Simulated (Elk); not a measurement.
# In in Elk: single point with PBE

Aim: the single point of In with PBE.

All numbers are computed with Elk 11.2.3 (patched build); they aren't measurements. Logs are shortened: lines on timing, memory, paths and dates and some standing lists are left out, and cuts for length are marked.

## 1. The cell of the first run

The cell holds a slab with vacuum, 6 atoms: a = 3.364 Å, b = 3.364 Å, c = 28.500 Å, α = 90.00°, β = 90.00°, γ = 120.00°.

## 2. Single point, PBE (the (0 0 1) slab of In, cut from the database cell, not relaxed)

Input file elk.in:

```
tasks
  0
  33
  43
  53

xctype
  20

rgkmax
  8.0

gmaxvr
  14.0

lmaxapw
  9

lmaxo
  8

nrmtscf
  1.5

nempty
  8

epspot
  1e-06

epsengy
  1e-05

maxscl
  120

stype
  3

swidth
  0.001837466

tforce
  .true.

plot3d
  0 0 0
  1 0 0
  0 1 0
  0 0 1
  13 13 102

tshift
  .false.

sppath
  './'

avec
  6.35674362704 0.00000000000 0.00000000000
  -3.17837181355 5.50510146638 0.00000000000
  0.00000000000 0.00000000000 53.85650565218

atoms
  1
  'In.in'
  6
  0.6666666700 0.3333333400 0.2631612609   0.000 0.000 0.000
  0.0000000000 0.0000000000 0.3578967565   0.000 0.000 0.000
  0.3333333300 0.6666666600 0.4526322522   0.000 0.000 0.000
  0.0000000000 0.0000000000 0.5473677478   0.000 0.000 0.000
  0.6666666700 0.3333333400 0.6421032435   0.000 0.000 0.000
  0.0000000000 0.0000000000 0.7368387391   0.000 0.000 0.000

ngridk
  6 6 1
```

Input file In.in:

```
 'In'                                       : spsymb
 'indium'                                   : spname
  -49.0000                                  : spzn
   209300.4102                              : spmass
  0.285714E-06    2.6000    54.7600    600    : rminsp, rmt, rmaxsp, nrmt
  16                                        : nstsp
   1   0   1   2.00000  T                   : nsp, lsp, ksp, occsp, spcore
   2   0   1   2.00000  T
   2   1   1   2.00000  T
   2   1   2   4.00000  T
   3   0   1   2.00000  T
   3   1   1   2.00000  T
   3   1   2   4.00000  T
   3   2   2   4.00000  T
   3   2   3   6.00000  T
   4   0   1   2.00000  T
   4   1   1   2.00000  F
   4   1   2   4.00000  F
   4   2   2   4.00000  F
   4   2   3   6.00000  F
   5   0   1   2.00000  F
   5   1   1   1.00000  F
   1                                        : apword
    0.1500   0  F                           : apwe0, apwdm, apwve
   0                                        : nlx
   5                                        : nlorb
   0   2                                    : lorbl, lorbord
    0.1500   0  F                           : lorbe0, lorbdm, lorbve
    0.1500   1  F
   1   2                                    : lorbl, lorbord
    0.1500   0  F                           : lorbe0, lorbdm, lorbve
    0.1500   1  F
   2   2                                    : lorbl, lorbord
    0.1500   0  F                           : lorbe0, lorbdm, lorbve
    0.1500   1  F
   1   2                                    : lorbl, lorbord
    0.1500   0  F                           : lorbe0, lorbdm, lorbve
   -2.7840   0  T
   2   2                                    : lorbl, lorbord
    0.1500   0  F                           : lorbe0, lorbdm, lorbve
   -0.6687   0  T
```

Potentials or basis: APW+lo.

Launch:

```sh
$ OMP_NUM_THREADS=8 elk
```

INFO.OUT:

```text
┌─────────────────────────┐
│ Elk code version 11.2.3 │
└─────────────────────────┘

All units are atomic (Hartree, Bohr, etc.)

┌─────────────────────────────────────────────────┐
│ Ground-state run starting from atomic densities │
└─────────────────────────────────────────────────┘

Lattice vectors :
   6.356743627       0.000000000       0.000000000
  -3.178371814       5.505101466       0.000000000
   0.000000000       0.000000000       53.85650565

Reciprocal lattice vectors :
  0.9884283016      0.5706693460      -0.000000000
   0.000000000       1.141338692       0.000000000
   0.000000000      -0.000000000      0.1166652985

Unit cell volume      :    1884.682492
Brillouin zone volume :   0.1316137941

Muffin-tin inner radius fraction :   0.1000000000E-01

Nuclei treated as point charges

Species : 1 (In)
 parameters loaded from : In.in
 name : indium
 nuclear charge    :   -49.00000000
 electronic charge :    49.00000000
 atomic mass :    209300.4102
 muffin-tin radius :    2.600000000
 number of radial points in muffin-tin :    897
 inner part over the whole radius :   0.9845637000E-02
 number on inner part of muffin-tin    :    645
 approximate nuclear radius :   0.8768807633E-04
 number of mesh points to nuclear radius :    335
 atomic positions (lattice), magnetic fields (Cartesian) :
  1 :   0.66666667  0.33333334  0.26316126    0.00000000  0.00000000  0.00000000
  2 :   0.00000000  0.00000000  0.35789676    0.00000000  0.00000000  0.00000000
  3 :   0.33333333  0.66666666  0.45263225    0.00000000  0.00000000  0.00000000
  4 :   0.00000000  0.00000000  0.54736775    0.00000000  0.00000000  0.00000000
  5 :   0.66666667  0.33333334  0.64210324    0.00000000  0.00000000  0.00000000
  6 :   0.00000000  0.00000000  0.73683874    0.00000000  0.00000000  0.00000000

Total number of atoms per unit cell :    6
Total muffin-tin volume :    441.7330598
 ratio of muffin-tin to unit cell volume :   0.2343806247

Spin treatment :
 spin-unpolarised

Number of Bravais lattice symmetries :   24
Number of crystal symmetries         :    6
Crystal has no inversion symmetry
Complex Hermitian eigensolver will be used

k-point grid :      6     6     1
k-point offset :    0.000000000       0.000000000       0.000000000
k-point set is reduced with full crystal symmetry group
Total number of k-points :       10

Muffin-tin radius times maximum |G+k| :    8.000000000
 using average radius
Maximum |G+k| for APW functions       :    3.076923077
Maximum (1/2)|G+k|²                   :    4.733727811
Maximum |G| for potential and density :    14.00000000
Constant for pseudocharge density :    9
 order of it for each species :   16
 order of it for pair densities of each species (exact exchange by exxq0 0: 18) :   13
Radial integration step length :    1

G-vector grid sizes :     30    30   243
Number of G-vectors :    87343

Maximum angular momentum used for
 APW functions            :    9
 outer part of muffin-tin :    8
 inner part of muffin-tin :    2

Total nuclear charge    :   -294.0000000
Total core charge       :    180.0000000
Total valence charge    :    114.0000000
Total excess charge     :    0.000000000
Total electronic charge :    294.0000000

Effective Wigner radius, rₛ :    1.152393373

Number of empty states         :     48
Total number of valence states :    106
Total number of core states    :    180

Third-order local-orbitals added for an l without core states : T
Total number of local-orbitals :    102

Exchange-correlation functional :     20     0     0
 Perdew-Burke-Ernzerhof, Phys. Rev. Lett. 77, 3865 (1996)
 gradient requirement :    1
 generalised gradient approximation (GGA)
[... 18 lines left out ...]

Energies :
 Fermi                       :    -0.25174845139204E-01
 sum of occupied eigenvalues :     -21318.125629093
 electron kinetic            :      37078.527970838
 core electron kinetic       :      35824.220239169
 Coulomb                     :     -71421.041305608
 Coulomb potential           :     -57096.652339034
 nuclear-nuclear             :      9757.3771659956
 electron-nuclear            :     -105306.79177578
 Madelung                    :     -42872.715136091
 xc potential                :     -1300.0012608973
 exchange                    :     -944.01726994616
 correlation                 :     -15.800606065968
 electron entropic           :    -0.95118638730460E-03
 total energy                :     -35302.332161968

Density of states at Fermi energy :    86.41024800
 (states/Hartree/unit cell)

Estimated indirect band gap :   0.1012727749E-02
 from k-point 10 to k-point 5
Estimated direct band gap   :   0.8448541671E-02
 at k-point 4

Charges :
 core                        :    180.0000000
 valence                     :    114.0000000
 interstitial                :    10.50682502
 muffin-tins (core leakage)
  species : 1 (In)
   atom 1                    :    47.17812963     (  0.1296436836E-03)
   atom 2                    :    47.26550750     (  0.1307145786E-03)
   atom 3                    :    47.30896017     (  0.1307206998E-03)
   atom 4                    :    47.30228044     (  0.1307209384E-03)
   atom 5                    :    47.26465797     (  0.1307144502E-03)
   atom 6                    :    47.17363926     (  0.1296443734E-03)
 total in muffin-tins        :    283.4931750
 total calculated charge     :    293.9992145
 total charge                :    294.0000000
 error                       :   0.7855204910E-03

┌─────────────────┐
│ Loop number : 2 │
└─────────────────┘

Energies :
 Fermi                       :    -0.23489411814942E-01
 sum of occupied eigenvalues :     -21317.682044744
 electron kinetic            :      37079.000577555
 core electron kinetic       :      35824.315805673
 Coulomb                     :     -71421.140894504
 Coulomb potential           :     -57103.520010264
 nuclear-nuclear             :      9757.3771659956
 electron-nuclear            :     -105300.11908126
 Madelung                    :     -42869.380889372
 xc potential                :     -1293.1626120348
 exchange                    :     -944.02113160580
 correlation                 :     -15.800302455198
 electron entropic           :    -0.93410701520039E-03
 total energy                :     -35301.962685117

Density of states at Fermi energy :    84.71132968
 (states/Hartree/unit cell)

Estimated indirect band gap :   0.1395159020E-02
 from k-point 10 to k-point 3
Estimated direct band gap   :   0.8609101372E-02
 at k-point 4

Charges :
 core                        :    180.0000000
 valence                     :    114.0000000
 interstitial                :    10.50868881
 muffin-tins (core leakage)
  species : 1 (In)
   atom 1                    :    47.18888052     (  0.1295823037E-03)
   atom 2                    :    47.26247017     (  0.1306504941E-03)
   atom 3                    :    47.29829360     (  0.1306654303E-03)
   atom 4                    :    47.29286805     (  0.1306655542E-03)
   atom 5                    :    47.26308929     (  0.1306493641E-03)
   atom 6                    :    47.18570957     (  0.1295824355E-03)
 total in muffin-tins        :    283.4913112
 total calculated charge     :    293.9992150
 total charge                :    294.0000000
 error                       :   0.7849802137E-03

RMS change in Kohn-Sham potential (target) :   0.1463887458     (  0.1000000000E-05)
Absolute change in total energy (target)   :   0.3694768511     (  0.1000000000E-04)

[... 27 loops left out; their totals and residuals stand in TOTENERGY.OUT and RMSDVS.OUT ...]

┌──────────────────┐
│ Loop number : 30 │
└──────────────────┘

Energies :
 Fermi                       :     0.54914645077123E-01
 sum of occupied eigenvalues :     -21299.917982873
 electron kinetic            :      37084.517981383
 core electron kinetic       :      35822.928871839
 Coulomb                     :     -71423.958636769
 Coulomb potential           :     -57131.624990279
 nuclear-nuclear             :      9757.3771659956
 electron-nuclear            :     -105277.23999799
 Madelung                    :     -42858.146141629
 xc potential                :     -1252.8109739771
 exchange                    :     -944.30477954294
 correlation                 :     -15.798394248996
 electron entropic           :    -0.83447476873488E-03
 total energy                :     -35299.544663652

Density of states at Fermi energy :    75.54247453
 (states/Hartree/unit cell)

Estimated indirect band gap :   0.1610802822E-02
 from k-point 10 to k-point 3
Estimated direct band gap   :   0.6619784448E-02
 at k-point 10

Charges :
 core                        :    180.0000000
 valence                     :    114.0000000
 interstitial                :    10.30163765
 muffin-tins (core leakage)
  species : 1 (In)
   atom 1                    :    47.26175617     (  0.1266777474E-03)
   atom 2                    :    47.28989123     (  0.1268674287E-03)
   atom 3                    :    47.29654351     (  0.1269300983E-03)
   atom 4                    :    47.29904022     (  0.1270301532E-03)
   atom 5                    :    47.29024079     (  0.1268383441E-03)
   atom 6                    :    47.26089042     (  0.1266829740E-03)
 total in muffin-tins        :    283.6983623
 total calculated charge     :    293.9992439
 total charge                :    294.0000000
 error                       :   0.7560881459E-03

RMS change in Kohn-Sham potential (target) :   0.3101672494E-06 (  0.1000000000E-05)
Absolute change in total energy (target)   :   0.7648726751E-05 (  0.1000000000E-04)

Convergence targets achieved

┌──────────────────┐
│ Loop number : 31 │
└──────────────────┘

Energies :
 Fermi                       :     0.54914640657746E-01
 sum of occupied eigenvalues :     -21299.917985672
 electron kinetic            :      37084.517972773
 core electron kinetic       :      35822.928867912
 Coulomb                     :     -71423.958637004
 Coulomb potential           :     -57131.624936995
 nuclear-nuclear             :      9757.3771659956
 electron-nuclear            :     -105277.24005172
 Madelung                    :     -42858.146168507
 xc potential                :     -1252.8110214511
 exchange                    :     -944.30477955401
 correlation                 :     -15.798394249519
 electron entropic           :    -0.83447449972512E-03
 total energy                :     -35299.544672509

Density of states at Fermi energy :    75.54244776
 (states/Hartree/unit cell)

Estimated indirect band gap :   0.1610811113E-02
 from k-point 10 to k-point 5
Estimated direct band gap   :   0.6619788602E-02
 at k-point 10

Charges :
 core                        :    180.0000000
 valence                     :    114.0000000
 interstitial                :    10.30163761
 muffin-tins (core leakage)
  species : 1 (In)
   atom 1                    :    47.26175605     (  0.1266777461E-03)
   atom 2                    :    47.28989109     (  0.1268674288E-03)
   atom 3                    :    47.29654363     (  0.1269300974E-03)
   atom 4                    :    47.29904046     (  0.1270301505E-03)
   atom 5                    :    47.29024076     (  0.1268383432E-03)
   atom 6                    :    47.26089040     (  0.1266829730E-03)
 total in muffin-tins        :    283.6983624
 total calculated charge     :    293.9992439
 total charge                :    294.0000000
 error                       :   0.7560881420E-03

┌──────────────────────────────┐
│ Self-consistent loop stopped │
└──────────────────────────────┘

Warning : core states of species 1 leak from the muffin-tin :   0.1270301505E-03

Wrote STATE.OUT

Warning : forces can be off the total's slope at a low rgkmax or by a GGA

Forces :
 species :    1 (In)
  atom :    1
   Hellmann-Feynman          :     0.00000000    0.00000000   -0.00646898
   IBS                       :    -0.00000000   -0.00000000    0.00500292
   total force               :    -0.00000000   -0.00000000   -0.00146605
   total magnitude           :     0.00146605
  atom :    2
   Hellmann-Feynman          :    -0.00000000   -0.00000000   -0.11975853
   IBS                       :     0.00000000    0.00000000    0.12105277
   total force               :     0.00000000    0.00000000    0.00129424
   total magnitude           :     0.00129424
  atom :    3
   Hellmann-Feynman          :    -0.00000000   -0.00000000   -0.11270409
   IBS                       :     0.00000000    0.00000000    0.10885887
   total force               :     0.00000000    0.00000000   -0.00384522
   total magnitude           :     0.00384522
  atom :    4
   Hellmann-Feynman          :     0.00000000    0.00000000    0.10844315
   IBS                       :    -0.00000000    0.00000000   -0.10483606
   total force               :    -0.00000000    0.00000000    0.00360709
   total magnitude           :     0.00360709
  atom :    5
   Hellmann-Feynman          :     0.00000000    0.00000000    0.10330118
   IBS                       :    -0.00000000   -0.00000000   -0.10380890
   total force               :     0.00000000    0.00000000   -0.00050772
   total magnitude           :     0.00050772
  atom :    6
   Hellmann-Feynman          :     0.00000000    0.00000000    0.03083796
   IBS                       :    -0.00000000   -0.00000000   -0.02992030
   total force               :    -0.00000000   -0.00000000    0.00091766
   total magnitude           :     0.00091766
```

Wall time 2.2 min (8 threads of Arm Neoverse V2, shared host); peak memory 0.92 GiB.

What came out:

```yaml
Free_energy: -960549.5444 eV
Largest_force: 0.198 eV/Å
Band_gap_on_the_k_mesh: none (metal or under the smearing width)
Work_function: 4.03 eV
Density_of_states_at_the_Fermi_level: 2.78 states/eV per cell
```

Forces in eV/Å, atoms in the order of the input:
```
In   0.000  0.000 -0.075
In   0.000  0.000  0.067
In   0.000  0.000 -0.198
In   0.000  0.000  0.185
In   0.000  0.000 -0.026
In   0.000  0.000  0.047
```

Caveat: levels beside a vacuum are less certain in this program; with lmaxo under 10 this program's forces and energies of distorted or low-symmetry cells aren't converged; forces at this basis size can be off by some per cent; some core charge leaks from the spheres.
